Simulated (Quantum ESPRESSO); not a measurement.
## Cu3N under changes of volume

One of the cells (13.794 Å³/atom); the others are scaled copies at fixed shape and fractional positions:

```xyz
4
Lattice="3.8070 0.0000 0.0000 0.0000 3.8070 0.0000 0.0000 0.0000 3.8070" Properties=species:S:1:pos:R:3 pbc="T T T"
Cu    0.0000    0.0000    1.9035
Cu    0.0000    1.9035    0.0000
Cu    1.9035    0.0000    0.0000
N     0.0000    0.0000    0.0000
```

```yaml
Program: Quantum ESPRESSO 7.5
Functional: LDA
Potentials_or_basis: GBRV 1.5 LDA
Cutoff: 762 eV
Density_cutoff: 6095 eV
k_mesh: 7 × 7 × 7
Occupations: fermi-dirac, width 0.05 eV
Spin: no spin polarisation
```

```csv
volume (Å³/atom),energy over the lowest point (meV/atom),pressure (GPa),gap on the mesh (eV)
12.966,0.00,-0.6,0.89
13.242,2.86,-3.5,0.92
13.518,10.49,-6.1,0.95
13.794,22.40,-8.5,0.98
14.070,?,?,?
14.346,57.09,-12.3,1.04
14.622,79.08,-13.9,1.08
```

Task: What does the run at 14.070 Å³/atom give?

Result: Energy over the lowest point 38.06 meV/atom; pressure -10.6 GPa; gap on the mesh 1.01 eV.

Worked out: A Birch-Murnaghan fit of order 3 (a polynomial in V^(-2/3)) to the other rows has its minimum at 12.95 Å³/atom, just outside them, with B0 = V·E''(V) = 148 GPa and B' = 4.6. It gives 38.07 meV/atom at 14.070 Å³/atom, against the run's 38.06, and -dE/dV = -10.1 GPa, against -10.6. A straight line through the other rows of the gap, of slope 1.56 eV per unit of ln V, gives 1.01 eV, against the run's 1.01.

Energies are extrapolated to zero smearing.

Caveats: an odd mesh through Γ misses points on the zone boundary, where band edges often lie.

Run times: 7 timed runs behind this (LDA single point; inputs of 4 atoms) took 76 to 92 s of wall time each (median 80 s), on 2 MPI ranks of AMD EPYC 7571. Launch command: `OMP_NUM_THREADS=1 mpirun -n 2 pw.x -nk 2 -in pw.in > pw.out`. The hosts were shared with other jobs.
